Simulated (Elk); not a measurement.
**Ce: computed DOS**

```xyz
1
Lattice="-1.9433 1.9433 1.9433 1.9433 -1.9433 1.9433 1.9433 1.9433 -1.9433" Properties=species:S:1:pos:R:3 pbc="T T T"
Ce    0.0000    0.0000    0.0000
```

The cell is the one relaxed in the Materials Project (mp-10024), not relaxed further here; entries there can be hypothetical.

Where the f shell is localised, expect the real compound to differ from this run without U.

Runs of this kind can end on a higher state of the open shell or of the magnetic order, so this needn't be the ground state of the method.

No spin–orbit coupling, which matters for the heavy atoms here.

All numbers below come from Elk 11.2.3 with local patches, DFT, PBE, all-electron APW+lo, Dirac cores, scalar-relativistic bands.

Sampling and basis: a Γ-centred 10×10×10 k mesh, Fermi–Dirac smearing of 0.0544 eV, R·Kmax = 8 on the mean sphere radius, lmax = 10, spin-polarised from start moments Ce up, ending with a cell moment of 1.01 μB; no run of a second program bears this one out, and levels, gaps and moments can depend on Elk's basis and start.

Question: Which of the resolved shells contributes most within 0.3 eV of the Fermi level?

Answer: Ce f, with 69 % of all states there; Ce d follows with 13 %.

Question: Where is the centre of the filled Ce d states between -15 eV and the top of the filled states?

Answer: -0.90 eV from the Fermi level.

Question: Tabulate the density of states.

Answer: States per eV and cell, averaged over 0.4 eV, from -3.2 to 0.8 eV, with energies (bin centres) from the Fermi level; empty bins are left out. The partial columns, the largest 4 alone, are parts inside the muffin-tin spheres by angular momentum, or the part between the spheres (interstitial), summed over atoms of an element and both spins.
| E (eV) | spin-up | spin-down | Ce f | interstitial | Ce d | Ce s |
| --- | --- | --- | --- | --- | --- | --- |
| -3.1 | 0.01 | 0.00 | 0.00 | 0.00 | 0.00 | 0.00 |
| -2.7 | 0.03 | 0.01 | 0.00 | 0.02 | 0.00 | 0.01 |
| -2.3 | 0.12 | 0.03 | 0.00 | 0.09 | 0.04 | 0.02 |
| -2.0 | 0.45 | 0.13 | 0.02 | 0.32 | 0.18 | 0.05 |
| -1.6 | 0.96 | 0.46 | 0.09 | 0.75 | 0.45 | 0.11 |
| -1.2 | 0.91 | 0.95 | 0.16 | 0.93 | 0.60 | 0.12 |
| -0.8 | 0.74 | 0.89 | 0.26 | 0.73 | 0.53 | 0.07 |
| -0.4 | 1.79 | 0.63 | 0.88 | 0.78 | 0.66 | 0.03 |
| 0.0 | 3.24 | 1.56 | 2.95 | 0.97 | 0.77 | 0.03 |
| 0.4 | 6.45 | 3.31 | 8.19 | 0.89 | 0.58 | 0.03 |
| 0.7 | 6.69 | 6.09 | 11.55 | 0.70 | 0.43 | 0.03 |

Run time: the Elk run behind this took 2 min on one thread (processor not recorded).
